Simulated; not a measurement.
# BaTiO3 (P1): band structure with PBEsol+U

Aim: the band structure of BaTiO3 with PBEsol+U.

All numbers are computed with an electronic-structure code; they aren't measurements. Logs are shortened: lines on timing, memory, paths and dates and some standing lists are left out, and cuts for length are marked.

## (1) The structure

The typed cell holds 10 atoms: a = 3.803 Å, b = 4.131 Å, c = 7.975 Å, α = 89.10°, β = 88.33°, γ = 89.36°.

## (2) Band structure, PBEsol+U

input.yaml reads:

```yaml
crystal:
  lattice:
    - [-3.80268156, -0.05658243, -0.02181512]
    - [-0.02191438, -0.03167986, -4.13033488]
    - [-0.11316485, -7.97351199, -0.06307272]
  atoms:
    - { symbol: Ba, position: [0.04486322, 0.90916552, 0.49511477] }
    - { symbol: Ba, position: [0.00814907, 0.9218096, 0.02441397] }
    - { symbol: Ti, position: [0.45719229, 0.52057169, 0.20538669] }
    - { symbol: Ti, position: [0.50231709, 0.47064326, 0.76225275] }
    - { symbol: O, position: [0.48144089, 0.03993233, 0.24039032] }
    - { symbol: O, position: [0.45628989, 0.07297889, 0.69356516] }
    - { symbol: O, position: [0.5380255, 0.54058565, 0.44980358] }
    - { symbol: O, position: [0.5290554, 0.55799572, 0.03050014] }
    - { symbol: O, position: [0.98202325, 0.45739828, 0.26038045] }
    - { symbol: O, position: [0.00064341, 0.50891906, 0.83819216] }
hamiltonian:
  xc: pbesol
  pseudopotentials: { kind: paw }
  hubbard: { sites: [{ species: Ti, l: d, u_eff: 1.0 }] }
kpoints:
  mp_grid: { grid: [7, 7, 4] }
  band_path:
    path:
      - [[0.0, -0.5, 0.0], [0.0, 0.0, 0.0], [-0.5, 0.0, 0.0]]
      - [[-0.5, -0.5, 0.0], [0.0, 0.0, 0.0], [0.0, 0.0, -0.5]]
      - [[0.0, -0.5, -0.5], [0.0, 0.0, 0.0], [-0.5, 0.0, -0.5]]
      - [[-0.5, -0.5, -0.5], [0.0, 0.0, 0.0]]
    npoints: 10
scf:
  occupations: { method: fermi_dirac, width: 0.05 }
  n_extra_bands: 25
output:
  forces: true
  stress: true
  eigenvalues: true
  fatbands: true
  write_density: true
  write_potential: true
  elf: true
  volumetric_format: npy
```

Potentials or basis: built-in PAW.

The run is started by

```bash
$ dft run input.yaml --threads 4 --pin off --max-ram 11264MiB --backend cpu --events-out ev --progress --plain --runs-dir out
```

Log:

```text
Warning: RAYON_NUM_THREADS=4 ignored (pool sized by the plan → 4); use --threads N
Ba: projections on atomic orbitals take those of the free atom [Kr 4d10] 5s2 5p6 6s2, of charge +0.00 (hamiltonian.pseudopotentials.projection_atoms); the dataset's partial waves leave at most 9.7e-6 of an orbital's norm unspanned inside its sphere
Ti: projections on atomic orbitals take those of the free atom [Ne] 3s2 3p6 3d2 4s2, of charge +0.00 (hamiltonian.pseudopotentials.projection_atoms); the dataset's partial waves leave at most 4.1e-7 of an orbital's norm unspanned inside its sphere
O: projections on atomic orbitals take those of the free atom [He] 2s2 2p4, of charge +0.00 (hamiltonian.pseudopotentials.projection_atoms); the dataset's partial waves leave at most 1.9e-8 of an orbital's norm unspanned inside its sphere
scf.n_extra_bands = 25 over 40 filled bands (N_el = 80.0): the run solves 65 bands
Engine: dft, x86_64-unknown-linux-gnu
Pseudopotentials: kind: paw
Pseudopotential: Ba, paw, valence charge 10, recommended cutoff 420 eV (normal), Ba.paw
Pseudopotential: Ti, paw, valence charge 12, recommended cutoff 420 eV (normal), Ti.paw
Pseudopotential: O, paw, valence charge 6, recommended cutoff 420 eV (normal), O.paw
Functional definition: PBEsol
  exchange = pbesol_x
  correlation = pbesol_c
Crystal: 10 atoms, lattice volume = 125.197 Å³
Basis set: ecut = 420 eV, 2447 PW (Γ), exchange–correlation on 54×60×108 points (8 copies of the dense FFT grid, shifted against one another)
Bands: 65, of which v1, the nominal top of the filled ones, is band 40 counted from 1 (39 counted from 0)
Symmetry: 1 space group operations
Space group: P1 (ITA 1), of the structure as read, at distance tolerance 5.0e-5 Å
k-points: 99 of 196 (time reversal used)
Non-local potential: Ba, projectors of the file, l = 0: 3, l = 1: 2, l = 2: 2, l = 3: 2
Non-local potential: Ti, projectors of the file, l = 0: 3, l = 1: 2, l = 2: 3, l = 3: 1
Non-local potential: O, projectors of the file, l = 0: 2, l = 1: 2, l = 2: 1
PAW form: soft (Blöchl's): semilocal exchange-correlation on the pseudo side does not see the compensation charge
PAW frozen core: Ba, regenerated for the run's functional, and the local potential with it (the file was generated under x = pbe(κ = 0.804, μ = 0.2195149727645171), c = pbe(β = 0.06672455060314922))
PAW frozen core: Ti, regenerated for the run's functional, and the local potential with it (the file was generated under x = pbe(κ = 0.804, μ = 0.2195149727645171), c = pbe(β = 0.06672455060314922))
PAW frozen core: O, regenerated for the run's functional, and the local potential with it (the file was generated under x = pbe(κ = 0.804, μ = 0.2195149727645171), c = pbe(β = 0.06672455060314922))
PAW one-centre angular grid: Ba, 194 points (default); XC on 64 Gauss nodes
PAW one-centre angular grid: Ti, 590 points (default); XC on 64 Gauss nodes
PAW one-centre angular grid: O, 110 points (default); XC on 64 Gauss nodes
Initial density: superposition of atomic densities (chi_scale 0.1, normalization cell, long waves of neutral atoms under a Hubbard term (reshape's long-wave potential 0.18 eV rms, cloud 2.81 Å wide))
Initial wavefunctions: pseudopotential atomic-orbital guess
Functional: x = pbesol(κ = 0.804, μ = 0.12345679012345678), c = pbesol(β = 0.046)
SCF iter   1: F=—  HF=-20045.479016 eV  |F-HF|=—  |Δ(HF+E_count)|=         —  Δρ=7.07e-2  dr2=9.51e0  ethr=3.10e-3  ⟨swp⟩=6.6  Hψ=29773  notcnv=0  defer=1025
preconditioner: auto → Resta (q_TF=auto, 2.532 Å⁻¹)  ε∞=4.5  [insulator: Δε(μ)=1.605 eV  Ē_g=13.770 eV  σ=0.050 eV  W_gap=1.00  n_scr=38 (ndim 8)  ℏωp=25.7 eV  f_vac=0.000  D(μ)=0.00/eV (n_scr^D=0)  ε∞_Penn≈4.5]
SCF iter   2: F=—  HF=-20043.523403 eV  |F-HF|=—  |Δ(HF+E_count)|=    1.96e0  Δρ=3.50e-2  dr2=1.80e0  ethr=3.10e-3  ⟨swp⟩=3.4  Hψ=11774  notcnv=0  defer=1894
SCF iter   3: F=—  HF=-20043.238881 eV  |F-HF|=—  |Δ(HF+E_count)|=   2.85e-1  Δρ=2.63e-2  dr2=1.31e0  ethr=2.24e-3  ⟨swp⟩=3.3  Hψ=10755  notcnv=0  defer=1814
SCF iter   4: F=—  HF=-20043.127858 eV  |F-HF|=—  |Δ(HF+E_count)|=   1.11e-1  Δρ=2.42e-2  dr2=1.18e0  ethr=1.64e-3  ⟨swp⟩=3.3  Hψ=7411  notcnv=0  defer=1814
SCF iter   5: F=—  HF=-20043.067652 eV  |F-HF|=—  |Δ(HF+E_count)|=   6.02e-2  Δρ=8.32e-3  dr2=9.88e-2  ethr=1.47e-3  ⟨swp⟩=2.5  Hψ=8288  notcnv=0  defer=1714
SCF iter   6: F=—  HF=-20043.056142 eV  |F-HF|=—  |Δ(HF+E_count)|=   1.15e-2  Δρ=3.37e-3  dr2=1.94e-2  ethr=1.24e-4  ⟨swp⟩=2.1  Hψ=6847  notcnv=0  defer=1714
SCF iter   7: F=—  HF=-20043.056549 eV  |F-HF|=—  |Δ(HF+E_count)|=   4.07e-4  Δρ=1.70e-3  dr2=3.97e-3  ethr=2.42e-5  ⟨swp⟩=2.0  Hψ=6879  notcnv=0  defer=1714
SCF iter   8: F=—  HF=-20043.056544 eV  |F-HF|=—  |Δ(HF+E_count)|=   4.24e-6  Δρ=4.07e-4  dr2=1.68e-4  ethr=4.96e-6  ⟨swp⟩=2.0  Hψ=7512  notcnv=0  defer=1714
SCF iter   9: F=—  HF=-20043.056640 eV  |F-HF|=—  |Δ(HF+E_count)|=   9.62e-5  Δρ=1.81e-4  dr2=4.62e-5  ethr=2.11e-7  ⟨swp⟩=2.1  Hψ=7644  notcnv=0  defer=1714
SCF iter  10: F=—  HF=-20043.056654 eV  |F-HF|=—  |Δ(HF+E_count)|=   1.32e-5  Δρ=1.20e-4  dr2=2.45e-5  ethr=5.78e-8  ⟨swp⟩=2.5  Hψ=9004  notcnv=0  defer=1714
SCF iter  11: F=—  HF=-20043.056653 eV  |F-HF|=—  |Δ(HF+E_count)|=   3.26e-7  Δρ=2.33e-5  dr2=8.88e-7  ethr=3.07e-8  ⟨swp⟩=2.3  Hψ=6865  notcnv=0  defer=1714
SCF iter  12: F=—  HF=-20043.056654 eV  |F-HF|=—  |Δ(HF+E_count)|=   2.30e-7  Δρ=1.14e-5  dr2=2.09e-7  ethr=1.11e-9  ⟨swp⟩=2.1  Hψ=8065  notcnv=0  defer=1714
SCF iter  13: F=—  HF=-20043.056654 eV  |F-HF|=—  |Δ(HF+E_count)|=   1.90e-8  Δρ=9.27e-6  dr2=1.12e-7  ethr=1.25e-10  ⟨swp⟩=20.6  Hψ=59637  notcnv=0
SCF iter  14: F=-20043.056654 eV  HF=-20043.056654 eV  |F-HF|=4.84e-9  |Δ(HF+E_count)|=   1.34e-8  Δρ=2.14e-6  dr2=7.57e-9  ethr=1.25e-10  ⟨swp⟩=7.9  Hψ=30996  notcnv=0
SCF 1 converged in 14 iterations: F = -20043.056654 eV  dr2 = 7.57e-9
NSCF: frozen V_eff on 74 k-points
SCF converged after 14 iterations
Free energy (F): -20043.056654 eV
Harris-Foulkes:  -20043.056654 eV  (|F-HF|=4.84e-9)
Internal energy: -20043.055626 eV  (E = F + TS)
E sigma→0 (E₀):  -20043.056140 eV
Entropy (-TS):   -0.001028 eV (-0.103 meV/atom)
Fermi energy:    11.933822 eV
--- Per-component energies (eV) ---
  E_band       = -258.485013
  E_kinetic    = 1968.088328
  E_local      = -4601.860560  (includes V_loc(G=0)·N_el)
  E_nonlocal   = 424.280548
  E_hartree    = 1836.429308
  E_xc         = -978.111101
  E_vxc        = -1093.611485  (∫ρ·V_xc dr)
  E_hubbard    = 1.850283  (on-site DFT+U / exact-exchange correction)
  E_vhub       = 1.188070  (the Hubbard potential's part of the band-sum identity)
  E_paw        = -13241.178725  (= ΣΔE_a)
  E_vpaw       = -629.442655  (= ΣTr[D̂ρ^β])
  E_aug_tail   = 0.015023  (compensation charges beyond the density's cutoff)
  E_ewald      = -5453.362090
  E_core_change = 0.793362  (= ΣΔE_core)
  E_smearing   = -0.001028  (= −TS)
  E_closure    = 0.000000  (closes the sum)
  Σ components = -20043.056654   (vs F -20043.056654, Δ=0.00e0)
--- Forces (eV/Å), atoms counted from 1 ---
  atom   1  Ba     1.86673648     2.32176270    -1.79674613
  atom   2  Ba     0.62369453    -0.49804489    -5.62027102
  atom   3  Ti     2.17353156   -25.96355127     4.81563797
  atom   4  Ti    -0.08301375     1.99980819     0.54842460
  atom   5  O     -0.11114832     1.51090145     1.76837230
  atom   6  O     -1.62832347    -3.17548752     0.13232453
  atom   7  O      0.33537442    -5.49890423     0.44661380
  atom   8  O     -2.40573896    23.52368863    -0.80213611
  atom   9  O     -0.33319724     2.21500964    -0.93771139
  atom  10  O     -0.43794724     3.56484276     1.44550585
  max |Σ_I F_I| component: 3.20e-5 eV/Å
--- Stress (GPa, compression-positive) ---
       24.296660      -7.565188      -1.554363
       -7.565188      52.477921      -1.331945
       -1.554363      -1.331945      14.365284
  P = ⅓ Tr σ = 30.3800 GPa (303.800 kbar)
--- Band table (eV; the first three rows and the last of 99) ---
  k-point 0: bands = ["-46.6563", "-44.4252", "-23.1644", "-22.9993", "-22.9577", "-22.6253", "-20.5691", "-20.4971", "-14.3113", "-13.2716", "-7.3491", "-6.7379", "-6.4170", "-5.3924", "-4.5425", "-4.0894", "0.1489", "0.3693", "0.9448", "1.5004", "1.6387", "1.8631", "5.2368", "5.7991", "5.9670", "7.0652", "7.1915", "7.4015", "7.6180", "7.7873", "8.0586", "8.5614", "8.8255", "9.2843", "9.7878", "10.2885", "10.3595", "10.4339", "11.1306", "11.6393", "12.1325", "13.1743", "13.7845", "13.9567", "14.1370", "14.5322", "15.8555", "16.0081", "16.1637", "16.4609", "16.6494", "17.2195", "18.0965", "18.6239", "19.1657", "19.2427", "19.4732", "19.8452", "20.1989", "20.4129", "20.8718", "21.3530", "21.5836", "21.8726", "21.9331"]
  k-point 1: bands = ["-46.6563", "-44.4253", "-23.1644", "-22.9988", "-22.9575", "-22.6261", "-20.5691", "-20.4971", "-14.3088", "-13.2754", "-7.3433", "-6.7047", "-6.4377", "-5.4080", "-4.5451", "-4.0977", "0.1494", "0.3676", "0.9607", "1.4736", "1.6442", "1.8719", "5.2691", "5.7852", "6.0146", "7.0217", "7.1803", "7.3646", "7.6828", "7.7774", "8.0832", "8.6212", "8.8111", "9.2296", "9.8033", "10.2326", "10.3213", "10.4405", "11.1418", "11.6225", "12.1174", "13.1696", "13.7735", "13.9413", "14.1336", "14.5412", "15.8389", "16.2026", "16.2957", "16.5441", "16.6201", "17.2329", "17.8965", "18.4519", "18.6616", "19.4233", "19.5628", "19.8417", "20.2980", "20.4585", "20.8860", "21.4144", "21.7441", "21.9269", "22.0052"]
  k-point 2: bands = ["-46.6563", "-44.4253", "-23.1644", "-22.9984", "-22.9572", "-22.6268", "-20.5691", "-20.4971", "-14.3064", "-13.2793", "-7.3375", "-6.6636", "-6.4661", "-5.4238", "-4.5479", "-4.1060", "0.1498", "0.3659", "0.9780", "1.4473", "1.6482", "1.8804", "5.3016", "5.7750", "6.0590", "6.9948", "7.1780", "7.2992", "7.7601", "7.7819", "8.0770", "8.7223", "8.7681", "9.1804", "9.8177", "10.1283", "10.3240", "10.4438", "11.1524", "11.6050", "12.1019", "13.1729", "13.7665", "13.9261", "14.1218", "14.5613", "15.8639", "16.3061", "16.3811", "16.5562", "16.9263", "17.2409", "17.5092", "18.0964", "18.5846", "19.4060", "19.7268", "19.8423", "20.3338", "20.4969", "20.8846", "21.4170", "21.9288", "21.9569", "22.1542"]
  k-point 98: bands = ["-46.6543", "-44.4228", "-23.1672", "-23.0422", "-22.9735", "-22.6184", "-20.6530", "-20.5086", "-14.0868", "-13.0681", "-7.1675", "-6.8320", "-6.6039", "-5.0114", "-4.7490", "-4.2826", "0.0364", "0.4050", "0.6864", "1.2911", "1.5551", "1.7493", "5.0880", "5.4430", "6.0701", "6.6176", "6.9259", "7.1798", "7.5606", "7.6201", "7.9567", "8.4261", "8.8755", "9.2454", "9.5604", "9.7843", "10.3870", "10.7925", "11.1484", "11.4933", "12.6298", "12.8358", "13.5085", "13.8527", "14.5881", "15.2704", "16.0683", "16.4684", "16.9407", "17.3564", "17.7493", "17.9687", "18.3027", "18.7580", "19.3427", "19.7997", "19.8839", "20.2616", "20.8314", "21.0252", "21.1947", "21.5601", "21.8969", "21.9792", "22.0471"]
Occupation matrices written to <dir>
```

Run time: 49 s. Hardware: 4 threads of Intel Xeon Platinum 8259CL at 2.50GHz (Skylake/Cascade Lake), shared host; peak memory 1.4 GiB.

What came out:

| Item | Value |
| --- | --- |
| Free energy | -20043.0567 eV |
| Pressure | 30.4 GPa |
| Largest force | 26.496 eV/Å |
| Band gap on the k mesh | 0.38 eV, indirect (least direct gap 0.49 eV) |
| Band gap along the path | 0.33 eV, indirect (least direct gap 0.49 eV) |

Forces in eV/Å, atoms in the order of the input:
```
Ba    1.867   2.322  -1.797
Ba    0.624  -0.498  -5.620
Ti    2.174 -25.964   4.816
Ti   -0.083   2.000   0.548
O    -0.111   1.511   1.768
O    -1.628  -3.175   0.132
O     0.335  -5.499   0.447
O    -2.406  23.524  -0.802
O    -0.333   2.215  -0.938
O    -0.438   3.565   1.446
```

Levels at the corners of the path, in eV from the valence-band top:
```tsv
point	band 36	band 37	band 38	band 39	band 40	band 41	band 42	band 43	band 44	band 45
X	-1.77	-1.53	-1.38	-0.49	-0.46	0.79	1.03	1.94	2.15	3.16
Γ	-1.48	-1.41	-1.33	-0.64	-0.13	0.36	1.41	2.02	2.19	2.37
Y	-2.04	-1.27	-0.98	-0.56	-0.34	0.94	1.30	1.81	2.00	2.59
L	-1.99	-1.41	-0.38	-0.25	-0.04	0.94	1.08	1.86	2.07	3.19
Γ	-1.48	-1.41	-1.33	-0.64	-0.13	0.36	1.41	2.02	2.19	2.37
Z	-1.64	-1.44	-1.32	-0.62	-0.16	0.33	1.41	2.00	2.16	2.35
N	-1.93	-1.62	-1.45	-0.50	-0.41	0.78	0.93	1.96	2.21	3.16
Γ	-1.48	-1.41	-1.33	-0.64	-0.13	0.36	1.41	2.02	2.19	2.37
M	-2.16	-1.24	-1.09	-0.63	-0.32	0.84	1.20	1.76	2.06	2.68
R	-1.86	-1.66	-0.37	-0.32	0.00	0.79	0.98	1.92	2.10	3.08
Γ	-1.48	-1.41	-1.33	-0.64	-0.13	0.36	1.41	2.02	2.19	2.37
```

Eigenvalues of the final occupation matrices:
```tsv
site	spin	trace	eigenvalues
site 1	1	1.31	0.18 0.23 0.25 0.28 0.37
site 2	1	1.20	0.18 0.21 0.23 0.26 0.31
```

Caveat: the pressure on the cell as given is tens of GPa; the pressure holds a Pulay correction of +0.6 GPa for the finite cutoff; spin-orbit coupling is left out, which moves the levels of the heavy elements; the PAW data sets come from PBE, with cores solved anew for the run's functional, which leaves a small shift of forces and pressure; forces of over 1 eV/Å show positions far from the minimum, so gaps and moduli don't describe the material at rest.
